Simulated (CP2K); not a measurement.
HfS2:

```
Hf S
1.0
     3.63966    0.00000    0.00000
    -1.81983    3.15204    0.00000
     0.00000    0.00000    6.05556
Hf S
1 2
Direct
  0.00000 0.00000 0.00000
  0.33333 0.66667 0.23605
  0.66667 0.33333 0.76395
```

The cell is a database's computed one.

Base run:

```yaml
Program: CP2K 2026.2
Functional: PBE
Potentials_or_basis: GTH_POTENTIALS Hf GTH-PBE-q12, S GTH-PBE-q6; DZVP-MOLOPT-SR-GTH basis
Density_cutoff: 6123 eV
k_mesh: 7 × 7 × 4
Occupations: fermi-dirac, width 0.05 eV
Spin: no spin polarisation
Hubbard_terms: Hf d U = 6.0 eV
```

Its results: band gap on the k mesh 2.31 eV, indirect (least direct gap 2.99 eV); largest force 0.251 eV/Å.

The run is repeated on the same cell with these changes: hubbard terms from Hf d U = 6.0 eV to Hf d U = 4.0 eV. What comes out?

Band gap on the k mesh 1.97 eV, indirect (least direct gap 2.65 eV); largest force 0.191 eV/Å.

Caveats: this program's U acts on Mulliken populations of all basis functions of the shell, so it isn't the U of plane-wave codes; energies scatter by some meV and the pressure isn't listed; spin-orbit coupling is left out, which moves the levels of the heavy elements; an odd mesh through Γ misses points on the zone boundary, where band edges often lie; the basis of atomic orbitals isn't converged, which shifts pressures, moduli and gaps.

Two timed runs behind this (inputs of 3 atoms) needed 22 s of wall time each, on one thread of Arm Neoverse V2. Launch command: `OMP_NUM_THREADS=1 cp2k.psmp -i hfs2_pdos.inp -o hfs2_pdos.out`. The hosts were shared, so the times are rough.
